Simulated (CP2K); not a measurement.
Crystal: CuPd (Skaergaardite).

```
Pd Cu
1.0
     2.98800    0.00000    0.00000
     0.00000    2.98800    0.00000
     0.00000    0.00000    2.98800
Pd Cu
1 1
Direct
  0.50000 0.50000 0.50000
  0.00000 0.00000 0.00000
```

| Property | Result |
| --- | --- |
| Program | CP2K 2026.2 |
| Task | single point |
| Functional | PBEsol |
| Potentials or basis | POTENTIAL_UZH Pd GTH-PBE-q18, Cu GTH-PBE-q11; TZVP-MOLOPT-PBE-GTH basis |
| Density cutoff | 6803 eV |
| k mesh | 9 × 9 × 9 |
| Occupations | fermi-dirac, width 0.05 eV |
| Spin | no spin polarisation |

On this cell: pressure -2.8 GPa; largest force zero by symmetry; band gap on the k mesh none (metal or under the smearing width).

The same run follows on a disturbed copy (atoms moved at random, drawn with an rms of 0.05 Å):

```
Pd Cu
1.0
     2.98800    0.00000    0.00000
     0.00000    2.98800    0.00000
     0.00000    0.00000    2.98800
Pd Cu
1 1
Cartesian
  1.4926 1.4621 1.5148
  -0.0417 -0.0369 -0.0162
```

Task: What changes?

Result: The energy (extrapolated to zero smearing) moves by +3.7 meV/atom; pressure -2.5 GPa; largest force 0.382 eV/Å; band gap on the k mesh none (metal or under the smearing width).

Forces in eV/Å, atoms in the order of the input:
```
Pd  -0.279 -0.035 -0.255
Cu   0.320  0.055  0.200
```

Stress tensor (GPa, compression positive):
```
-2.50  0.03  0.22
 0.03 -2.34  0.03
 0.22  0.03 -2.52
```

The forces don't sum to zero, so they hold noise of the program's grid.

Caveats: the potentials were made for another functional, which shifts forces and pressure; the basis of atomic orbitals isn't converged, which shifts pressures, moduli and gaps.

Run times: of two timed runs behind this (PBEsol single point; inputs of 2 atoms), the shorter took 2.4 min of wall time and the longer 3.8 min, on one thread of Arm Neoverse V2. Launch command: `OMP_NUM_THREADS=1 cp2k.psmp -i cupd_scf.inp -o cupd_scf.out`. The hosts were shared with other jobs, which can slow a run.
